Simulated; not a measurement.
A plane-wave DFT run (scalar-relativistic PAW potentials unless the input names others): input and command.

```yaml
crystal:
  lattice:
    - [0.0, 4.1539279945, 4.1539279945]
    - [4.1539279945, 0.0, 4.1539279945]
    - [4.1539279945, 4.1539279945, 0.0]
  atoms:
    - { symbol: Sr, position: [0.25, 0.25, 0.25] }
    - { symbol: Sr, position: [0.75, 0.75, 0.75] }
    - { symbol: Cd, position: [0.5, 0.5, 0.5] }
    - { symbol: W, position: [0.0, 0.0, 0.0] }
    - { symbol: O, position: [0.7685798635, 0.2314201365, 0.7685798635] }
    - { symbol: O, position: [0.2314201365, 0.2314201365, 0.7685798635] }
    - { symbol: O, position: [0.7685798635, 0.7685798635, 0.2314201365] }
    - { symbol: O, position: [0.7685798635, 0.2314201365, 0.2314201365] }
    - { symbol: O, position: [0.2314201365, 0.7685798635, 0.2314201365] }
    - { symbol: O, position: [0.2314201365, 0.7685798635, 0.7685798635] }
basis:
  ecutwfc: 420
kpoints:
  mp_grid: { grid: [3, 3, 3] }
hamiltonian:
  xc: pbe
scf:
  occupations: { method: gaussian, width: 0.025 }
output:
  forces: true
  eigenvalues: true
  stress: true
relax:
  adjacent_minimum: "off"
  f_tol: 0.01
  max_steps: 80
  cell: { stress_tol: 0.05 }
```

```bash
dft run input.yaml --threads 1 --pin off --max-ram 2560MiB --backend cpu --events-out ev --progress --plain --runs-dir out
```

Abridged log:
```
The last accepted step is kept in <dir> (removed where the run ends without a failure and the disk answers)
Pseudopotentials: kind: paw
Pseudopotential: Sr, paw, valence charge 10, recommended cutoff 420 eV (normal)
Pseudopotential: Cd, paw, valence charge 20, recommended cutoff 420 eV (normal)
Pseudopotential: W, paw, valence charge 14, recommended cutoff 420 eV (normal)
Pseudopotential: O, paw, valence charge 6, recommended cutoff 420 eV (normal)
Functional definition: PBE
Crystal: 10 atoms, lattice volume = 143.353 Å³
Basis set: ecut = 420 eV, 2741 PW (Γ), exchange–correlation on 80×80×80 points (8 copies of the dense FFT grid, shifted against one another)
Bands: 55, of which v1, the nominal top of the filled ones, is band 45 counted from 1 (44 counted from 0)
Symmetry: 48 space group operations
Space group: Fm-3m (ITA 225), of the structure as read, at distance tolerance 5.2e-5 Å
k-points: 4 of 27
Initial density: superposition of atomic densities (neutral atoms: chi_scale 0, normalization atom), corrected by the library's trained network
Initial wavefunctions: pseudopotential atomic-orbital guess
Functional: x = pbe(κ = 0.804, μ = 0.21951497), c = pbe(β = 0.06672455)
SCF iter   1: F=—  HF=-29140.590861 eV  |F-HF|=—  |Δ(HF+E_count)|=         —  Δρ=1.26e-3  dr2=1.90e-3  ethr=1.77e-3  ⟨swp⟩=9.0  Hψ=957  notcnv=0
SCF iter   2: F=—  HF=-29140.602494 eV  |F-HF|=—  |Δ(HF+E_count)|=   1.16e-2  Δρ=1.02e-3  dr2=1.30e-3  ethr=2.11e-6  ⟨swp⟩=3.0  Hψ=551  notcnv=0  defer=12
SCF iter   3: F=—  HF=-29140.602345 eV  |F-HF|=—  |Δ(HF+E_count)|=   1.49e-4  Δρ=4.88e-4  dr2=2.96e-4  ethr=1.44e-6  ⟨swp⟩=2.0  Hψ=265  notcnv=0  defer=12
SCF iter   4: F=—  HF=-29140.602453 eV  |F-HF|=—  |Δ(HF+E_count)|=   1.08e-4  Δρ=1.76e-4  dr2=3.93e-5  ethr=3.29e-7  ⟨swp⟩=2.2  Hψ=344  notcnv=0  defer=12
SCF iter   5: F=—  HF=-29140.602491 eV  |F-HF|=—  |Δ(HF+E_count)|=   3.81e-5  Δρ=9.93e-5  dr2=1.14e-5  ethr=4.36e-8  ⟨swp⟩=2.0  Hψ=293  notcnv=0  defer=12
SCF iter   6: F=—  HF=-29140.602489 eV  |F-HF|=—  |Δ(HF+E_count)|=   1.65e-6  Δρ=2.90e-5  dr2=1.45e-6  ethr=1.27e-8  ⟨swp⟩=2.0  Hψ=275  notcnv=0  defer=12
SCF iter   7: F=—  HF=-29140.602489 eV  |F-HF|=—  |Δ(HF+E_count)|=   2.52e-7  Δρ=1.00e-5  dr2=1.84e-7  ethr=1.61e-9  ⟨swp⟩=2.0  Hψ=276  notcnv=0  defer=12
SCF iter   8: F=-29140.602489 eV  HF=-29140.602489 eV  |F-HF|=3.40e-8  |Δ(HF+E_count)|=   4.04e-8  Δρ=4.31e-6  dr2=4.22e-8  ethr=1.11e-10  ⟨swp⟩=10.2  Hψ=911  notcnv=0
SCF 1 converged in 8 iterations: F = -29140.602489 eV  dr2 = 4.22e-8
   ...
SCF 2 converged in 5 iterations: F = -29140.603002 eV  dr2 = 8.75e-9
relax step   2: F+E_penalty+E_count = -29140.60300236 eV  Δ(F+E_penalty+E_count) = -5.136e-4 eV  max|allowed force component| = 5.803e-4 eV/Å  Δτ_max = 0.0002 Å  P = +0.034 GPa  Ω = 143.205 Å³  energy of the carried Pulay correction = +4.812e-4 eV  (5 SCF iters, dr2 threshold 3.17e-8 eV, accepted)
Initial wavefunctions: pseudopotential atomic-orbital guess (no wavefunctions were taken with the density)
SCF iter   1: F=—  HF=-29140.602989 eV  |F-HF|=—  |Δ(HF+E_count)|=         —  Δρ=5.45e-6  dr2=3.02e-8  ethr=1.89e-6  ⟨swp⟩=3.0  Hψ=1542  notcnv=0
SCF iter   2: F=—  HF=-29140.603002 eV  |F-HF|=—  |Δ(HF+E_count)|=   1.32e-5  Δρ=3.69e-6  dr2=1.29e-8  ethr=3.36e-11  ⟨swp⟩=4.0  Hψ=697  notcnv=0
SCF iter   3: F=—  HF=-29140.603002 eV  |F-HF|=—  |Δ(HF+E_count)|=  1.49e-10  Δρ=2.21e-6  dr2=4.89e-9  ethr=1.43e-11  ⟨swp⟩=2.0  Hψ=268  notcnv=0
SCF iter   4: F=—  HF=-29140.603002 eV  |F-HF|=—  |Δ(HF+E_count)|=   2.15e-9  Δρ=1.06e-6  dr2=1.44e-9  ethr=5.44e-12  ⟨swp⟩=2.0  Hψ=297  notcnv=0
SCF iter   5: F=—  HF=-29140.603002 eV  |F-HF|=—  |Δ(HF+E_count)|=  5.35e-10  Δρ=4.83e-7  dr2=1.86e-10  ethr=1.60e-12  ⟨swp⟩=2.0  Hψ=376  notcnv=0
SCF iter   6: F=-29140.603002 eV  HF=-29140.603002 eV  |F-HF|=3.64e-11  |Δ(HF+E_count)|=  3.64e-12  Δρ=2.53e-7  dr2=6.03e-11  ethr=1.00e-12  ⟨swp⟩=6.0  Hψ=727  notcnv=0
SCF 3 converged in 6 iterations: F = -29140.603002 eV  dr2 = 6.03e-11
SCF converged after 6 iterations
Free energy (F): -29140.603002 eV
Harris-Foulkes:  -29140.603002 eV  (|F-HF|=3.64e-11)
Internal energy: -29140.603002 eV  (E = F + TS)
E sigma→0 (E₀):  -29140.603002 eV
Fermi energy:    10.719343 eV
--- Forces (eV/Å), atoms counted from 1 ---
  atom   1  Sr     0.00000000     0.00000000     0.00000000
  atom   2  Sr     0.00000000     0.00000000     0.00000000
  atom   3  Cd     0.00000000     0.00000000     0.00000000
  atom   4  W      0.00000000     0.00000000     0.00000000
  atom   5  O      0.00000000     0.00058553     0.00000000
  atom   6  O      0.00000000     0.00000000    -0.00058553
  atom   7  O      0.00000000     0.00000000     0.00058553
  atom   8  O     -0.00058553     0.00000000     0.00000000
  atom   9  O      0.00000000    -0.00058553     0.00000000
  atom  10  O      0.00058553     0.00000000     0.00000000
--- Stress (GPa, compression-positive) ---
        0.028964       0.000000       0.000000
        0.000000       0.028964       0.000000
        0.000000       0.000000       0.028964
  P = ⅓ Tr σ = 0.0290 GPa (0.290 kbar)
--- Relaxed structure (2 steps of the walk, 2 accepted, 1 SCFs on fresh bases) ---
  F+E_penalty+E_count = -29140.60300236 eV   max|allowed force component| = 5.855e-4 eV/Å   (the final SCF, on the basis selected at the relaxed cell)
  cell:  # Å, volume = 143.2045 Å³
    - [0.0, 4.15249304, 4.15249304]
    - [4.15249304, 0.0, 4.15249304]
    - [4.15249304, 4.15249304, 0.0]
  atoms:
    - { symbol: Sr, position: [0.25, 0.25, 0.25] }
    - { symbol: Sr, position: [0.75000000, 0.75000000, 0.75000000] }
    - { symbol: Cd, position: [0.5, 0.5, 0.5] }
    - { symbol: W, position: [0.0, 0.0, 0.0] }
    - { symbol: O, position: [0.76855808, 0.23144191, 0.76855808] }
    - { symbol: O, position: [0.23144191, 0.23144191, 0.76855808] }
    - { symbol: O, position: [0.76855808, 0.76855808, 0.23144191] }
    - { symbol: O, position: [0.76855808, 0.23144191, 0.23144191] }
    - { symbol: O, position: [0.23144191, 0.76855808, 0.23144191] }
    - { symbol: O, position: [0.23144191, 0.76855808, 0.76855808] }
```

Apart from outputs and empty bands, the input differs from a reference run on usual settings in kpoints.mp_grid.grid: [6, 6, 6] → [3, 3, 3]; scf.occupations.width: 0.02 → 0.025. The reference, at the same start, ended its own course with a relaxed volume of 14.32 Å³/atom, pressure 0.03 GPa, largest force 0.001 eV/Å, gap on the mesh 3.06 eV. This run converged in 19 SCF iterations over all its steps (reference: 17) with an energy at zero smearing 1.00 meV/atom above the reference's, a relaxed volume of 14.32 Å³/atom, pressure 0.03 GPa, largest force 0.001 eV/Å, gap on the mesh 3.29 eV. Its k mesh is looser than usual, yet energy, pressure and forces hardly moved.

It took 8.7 s on 1 thread of Arm Neoverse V2 (shared host), peak memory 0.39 GiB.